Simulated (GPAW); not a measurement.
The system is LiO.

```
CELL_PARAMETERS angstrom
2.67161 0.00000 0.00000
0.00000 2.67161 0.00000
0.00000 0.00000 2.13188
ATOMIC_POSITIONS crystal
O 0.50000 0.50000 0.50000
Li 0.00000 0.00000 0.00000
```

The cell comes from a database or a generator and needn't be the stable form of this composition.

Base run:

| Item | Value |
| --- | --- |
| Program | GPAW 26.7.0 |
| Functional | revPBE |
| Potentials or basis | the program's PAW data sets (release 1.2.1) made for this functional |
| Cutoff | 800 eV |
| Basis | pw |
| k mesh | 10 × 10 × 12 |
| Occupations | fermi-dirac, width 0.05 eV |
| Spin | no spin polarisation |

Its results: pressure 3.8 GPa.

Task: After a change of settings the same cell gave: pressure 0.0 GPa. Which change was it?
A. functional from revPBE to PBE; potentials or basis from the program's PAW data sets (release 1.2.1) made for this functional to GPAW PAW data sets (gpaw-data 1.2.1)
B. functional from revPBE to PBEsol; potentials or basis from the program's PAW data sets (release 1.2.1) made for this functional to PAW data sets generated in the run's folder for this functional
C. functional from revPBE to LDA

Result: A.

Caveats: an odd number of electrons without spin polarisation forces a metal; a magnetic or distorted state may lie lower.

Run times: 5 timed runs behind this (inputs of 2 atoms) needed 14 to 16 s of wall time each (median 15 s), on one thread of Intel Xeon 6975P-C (Granite Rapids). Among them: LDA band structure, 14 s; revPBE band structure, 15 s; PBE band structure, 15 s; PBEsol band structure, 16 s. Each time covers all that its run computed. The hosts were shared, so the times are rough.
